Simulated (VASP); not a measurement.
Crystal: Cs2AgSbBr6.

```
CELL_PARAMETERS angstrom
0.00000 5.68925 5.68925
5.68925 0.00000 5.68925
5.68925 5.68925 0.00000
ATOMIC_POSITIONS crystal
Cs 0.75000 0.75000 0.75000
Cs 0.25000 0.25000 0.25000
Ag 0.50000 0.50000 0.50000
Sb 0.00000 0.00000 0.00000
Br 0.75155 0.24845 0.24845
Br 0.24845 0.24845 0.75155
Br 0.24845 0.75155 0.75155
Br 0.24845 0.75155 0.24845
Br 0.75155 0.24845 0.75155
Br 0.75155 0.75155 0.24845
```

The cell comes from a database or a generator and needn't be the stable form of this composition.

| Property | Result |
| --- | --- |
| Program | VASP 6.6.1 |
| Task | relaxation of cell and atoms |
| Functional | LDA |
| Potentials or basis | VASP PAW LDA potentials, release 64 (Cs_sv, Ag, Sb, Br) |
| Cutoff | 600 eV |
| k mesh | 4 × 4 × 4 |
| Occupations | gaussian, width 0.03 eV |
| Spin | no spin polarisation |

At the start: pressure -3.0 GPa; volume 36.83 Å³/atom.

How do energy, volume and symmetry change on relaxing?

Over 8 steps the energy falls by 49.0 meV/atom and the volume is 32.39 Å³/atom (-12.0 %); space group Fm-3m (No. 225, to 0.05 Å).

The path:
```
step  energy change (eV)  largest force (eV/Å)  pressure (GPa)  volume (Å³)
   1              0.0000                0.0784           -2.96       368.29
   2             -0.4191                0.3676           -0.60       333.25
   3             -0.4318                0.4288            0.05       326.77
   4             -0.4740                0.2294            0.08       324.60
   5             -0.4889                0.0040            0.17       322.24
   6             -0.4889                0.0171            0.17       322.38
   7             -0.4897                0.0016           -0.06       324.41
   8             -0.4898                0.0027           -0.01       323.92
```

Final structure:
```
Cs Ag Sb Br
1.0
     0.00000    5.45093    5.45093
     5.45093    0.00000    5.45093
     5.45093    5.45093    0.00000
Cs Ag Sb Br
2 1 1 6
Direct
  0.75000 0.75000 0.75000
  0.25000 0.25000 0.25000
  0.50000 0.50000 0.50000
  0.00000 0.00000 0.00000
  0.74706 0.25294 0.25294
  0.25294 0.25294 0.74706
  0.25294 0.74706 0.74706
  0.25294 0.74706 0.25294
  0.74706 0.25294 0.74706
  0.74706 0.74706 0.25294
```

Cost: the LDA cell relaxation behind this (10 atoms in its input) took 5.3 min of wall time on 2 MPI ranks of Intel Xeon 6975P-C (Granite Rapids). The command was `mpirun -np 2 vasp_std > vasp.out`. The host was shared with other jobs.
